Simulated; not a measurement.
**BeH2O2: Electric field gradients**

The cell is a structure deposited in the COD whose atoms were relaxed with PBE, the cell held.

Space group P2_12_12_1 (No. 19); a = 4.5328, b = 4.6252, c = 7.0379 Å.

```csv
site,Wyckoff,site symmetry,x,y,z
Be,4a,1,0.0426,0.6922,0.6260
H5,4a,1,0.2762,0.0901,0.5793
H9,4a,1,0.3530,0.4107,0.7850
O13,4a,1,0.1715,0.1142,0.0565
O17,4a,1,0.1561,0.3937,0.7258
```

One atom of each set is listed.

Level of theory: DFT, r2SCAN, plane waves and PAW, scalar-relativistic, 500 eV cutoff, Γ-centred 5×5×3 k-points, Fermi–Dirac smearing 0.02 eV.

Conventions: |V_zz| ≥ |V_yy| ≥ |V_xx|, η = (V_xx − V_yy)/V_zz, C_Q = eQV_zz/h.

Be-9: I = 3/2, Q = 52.88 mb; ²H: I = 1, Q = 2.858 mb; O-17: I = 5/2, Q = -25.58 mb. Q values from Pyykkö, Mol. Phys. 116, 1328 (2018).

Q: Give the quadrupolar parameters of the distinct sites.

A: 

```
site  atoms                                             first shell  V_zz (10²¹ V/m²)     η  C_Q (MHz)
  Be      4                                      4 O at 1.63–1.66 Å             0.060  0.79      0.077
  H5      4                       1 O at 0.99 Å; also 1 O at 1.83 Å              3.29  0.06      0.227
  H9      4                       1 O at 0.99 Å; also 1 O at 1.83 Å              3.24  0.05      0.224
 O13      4       1 H at 0.99 Å, 2 Be at 1.65 Å; also 1 H at 1.83 Å             10.39  0.49      -6.42
 O17      4  1 H at 0.99 Å, 2 Be at 1.63–1.66 Å; also 1 H at 1.83 Å             10.32  0.46      -6.38
```

At H5 and H9 V_zz points along its bond to O (within 2°) in each case. At O13 and O17 V_zz points along its shortest bond, to H (within 4°) in each case.

The largest force is 0.4 eV/Å, so the atoms aren't at the calculated equilibrium and relaxing them would move these values.

The run took 23 s of wall time (23 s of CPU time) and 0.74 GiB at its peak, on 1 thread of Intel Xeon Platinum 8488C (Sapphire Rapids) (x86_64; 48 cores open to the job, memory cap 2.5 GiB, no GPU), a shared host with a load of 0.4 a core.
